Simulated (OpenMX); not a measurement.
In2Au:

```
Au In
1.0
     0.00000    3.25100    3.25100
     3.25100    0.00000    3.25100
     3.25100    3.25100    0.00000
Au In
1 2
Direct
  0.00000 0.00000 0.00000
  0.75000 0.75000 0.75000
  0.25000 0.25000 0.25000
```

- Program: OpenMX 3.8.5
- Task: single point
- Functional: PBE
- Potentials or basis: OpenMX 2013 PBE set, Au7.0-s3p2d2f1, In7.0-s3p2d2, grid cutoff 500 Ry
- k mesh: 7 × 7 × 7
- Occupations: fermi-dirac, width 0.05 eV
- Spin: no spin polarisation

On this cell: pressure 8.0 GPa; largest force zero by symmetry; band gap on the k mesh none (metal or under the smearing width).

The same run follows on a disturbed copy (atoms moved at random, drawn with an rms of 0.05 Å):

```xyz
3
Lattice="0.0000 3.2510 3.2510 3.2510 0.0000 3.2510 3.2510 3.2510 0.0000" Properties=species:S:1:pos:R:3 pbc="T T T"
Au    0.0200    0.0297    0.0156
In    4.9081    4.8397    4.9181
In    1.5866    1.5791    1.6154
```

Problem. What does the disturbed cell give?

Solution. The energy (extrapolated to zero smearing) moves by +13.8 meV/atom; pressure 8.4 GPa; largest force 0.664 eV/Å; band gap on the k mesh none (metal or under the smearing width).

Forces in eV/Å, atoms in the order of the input:
```
Au  -0.250 -0.610 -0.081
In  -0.172  0.240 -0.219
In   0.428  0.377  0.281
```

Caveats: the basis of atomic orbitals isn't converged, which shifts pressures, moduli and gaps.

Of two timed runs behind this (PBE single point; inputs of 3 atoms), the shorter took 2.5 min of wall time and the longer 2.7 min, on one thread of Arm Neoverse V1. Launch command: `openmx In2Au.dat -nt 1 > In2Au.std`. The hosts were shared, so the times are rough.
